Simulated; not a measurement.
Here is a calculation.

Contents of input.yaml:

```yaml
crystal:
  lattice:
    - [4.155481, 0.0, 0.0]
    - [0.0, 4.155481, 0.0]
    - [0.0, 0.0, 4.155481]
  atoms:
    - { symbol: Pb, position: [0.0, 0.0, 0.0] }
    - { symbol: Hf, position: [0.5, 0.5, 0.5] }
    - { symbol: O, position: [0.5, 0.5, 0.0] }
    - { symbol: O, position: [0.5, 0.0, 0.5] }
    - { symbol: O, position: [0.0, 0.5, 0.5] }
hamiltonian:
  xc: pbesol
  pseudopotentials: { kind: paw }
  dispersion: d3bj
kpoints:
  mp_grid: { grid: [7, 7, 7] }
scf:
  occupations: { method: fermi_dirac, width: 0.05 }
output:
  forces: true
  stress: true
  eigenvalues: true
relax:
  f_tol: 0.01
  max_steps: 40
  cell: { stress_tol: 0.05 }
```

Potentials or basis: built-in PAW.

Run with:

```console
$ dft run input.yaml --threads 2 --pin off --max-ram 5632MiB --backend cpu --events-out ev --progress --plain --runs-dir out
```

**Question.** What does it give for the relaxed volume?

**Answer.** 13.76 Å³/atom.

**Question.** Predict the space group after relaxing (to 0.05 Å).

**Answer.** Pm-3m (No. 221).

**Question.** Estimate the band gap on the k mesh.

**Answer.** 2.77 eV, indirect (least direct gap 2.78 eV).

**Question.** Estimate the relaxed cell.

**Answer.** a = 4.097 Å, b = 4.097 Å, c = 4.097 Å, α = 90.00°, β = 90.00°, γ = 90.00°.

Step by step:
```
step  energy change (eV)  largest force (eV/Å)  volume (Å³)
   1              0.0000                0.0000        71.76
   2             -0.0646                0.0000        67.46
   3             -0.0761                0.0000        68.96
   4             -0.0766                0.0000        68.87
   5             -0.0679                0.0000        68.87
   6             -0.0682                0.0000        68.79
   7             -0.0678                0.0000        68.79
```

Caveat: odd divisions of the mesh miss points on the zone boundary, where band edges often lie, so the gap on the mesh can be too wide; the plane-wave basis is chosen anew once the cell has moved, so the energies of steps on either side of that aren't comparable; the pressure holds a Pulay correction of +0.6 GPa for the finite cutoff; spin-orbit coupling is left out, which as a rule narrows the gap of such compounds by several tenths of an eV; the PAW data sets come from PBE, with cores solved anew for the run's functional, which leaves a small shift of forces and pressure. A hybrid or GW would open this gap; PBEsol tends to underestimate it.

Time and hardware: the PBEsol+D3(BJ) cell relaxation behind this (5 atoms in its input) took 14 s of wall time on 2 threads of Arm Neoverse V2, with a peak memory of 0.4 GiB. The host was shared, and the program was a development build.
